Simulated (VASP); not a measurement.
# KNbO₃: relaxation of the cell

KNbO₃, Pm-3m (no. 221), 5 atoms in the cell. LDA; PAW potentials Nb_sv, K_sv, O (LDA set).

## Input

INCAR.step1:
```
SYSTEM = KNbO3
ALGO     = Normal         ! electronic algorithm
EDIFF    = 1E-8           ! SCF threshold, eV
EDIFFG   = -0.005         ! ionic threshold
ENCUT    = 720            ! plane-wave cutoff, eV
GGA      = CA             ! functional
IBRION   = 2              ! ionic algorithm
ISIF     = 3              ! what is computed and relaxed
ISMEAR   = 0              ! smearing method
KPAR     = 4            
LASPH    = .TRUE.         ! aspherical terms in the spheres
LCHARG   = .FALSE.        ! write CHGCAR
LREAL    = .FALSE.        ! projectors in reciprocal space
LWAVE    = .FALSE.        ! write WAVECAR
NELM     = 120            ! most SCF steps
NSW      = 60             ! ionic steps
PREC     = Accurate       ! precision mode
SIGMA    = 0.02           ! smearing width, eV
```

INCAR.step2, as INCAR.step1 but for:
```
- EDIFFG = -0.005
- IBRION = 2
+ EDIFFG = -0.001
+ IBRION = 1
```

KPOINTS:
```
k-points
0
Gamma
  8 8 8
```

POSCAR.step1:
```
KNbO3
1.0
    4.0291827800      0.0000000000      0.0000000000
    0.0000000000      4.0291827800      0.0000000000
    0.0000000000      0.0000000000      4.0291827800
Nb K O
1 1 3
Direct
    0.5000000000      0.5000000000      0.5000000000
    0.0000000000      0.0000000000      0.0000000000
    0.5000000000      0.5000000000      0.0000000000
    0.5000000000      0.0000000000      0.5000000000
    0.0000000000      0.5000000000      0.5000000000
```

Commands (each step's output is kept before the next begins):
```
cat potpaw_LDA.64/Nb_sv/POTCAR potpaw_LDA.64/K_sv/POTCAR potpaw_LDA.64/O/POTCAR > POTCAR
cp INCAR.step1 INCAR
cp POSCAR.step1 POSCAR
mpirun -np 4 vasp_std > vasp.out
cp CONTCAR POSCAR
cp INCAR.step2 INCAR
mpirun -np 4 vasp_std > vasp.out
```

## Result

- Volume (A^3): 61.846
- Pressure left (GPa): 0.00
- Ionic steps: 5
- SCF steps in all: 66

Ionic steps (each pass sets up its plane waves anew for its first cell):

| Pass | Step | Energy (eV) | Volume (A^3/atom) | Pressure (GPa) | SCF steps |
|---|---|---|---|---|---|
| 1 | 1 | -42.77050 | 13.0822 | -10.15 | 17 |
| 1 | 2 | -42.70180 | 11.5746 | 15.94 | 13 |
| 1 | 3 | -42.88875 | 12.3829 | -0.17 | 12 |
| 1 | 4 | -42.88878 | 12.3692 | 0.06 | 9 |
| 2 | 5 | -42.88228 | 12.3692 | -0.00 | 15 |

The volume after each pass is 12.3692, 12.3692 A^3/atom.

VASP 6.6.1 took 71 s on 4 cores (Intel Xeon Platinum 8559C (Emerald Rapids)), a shared host.
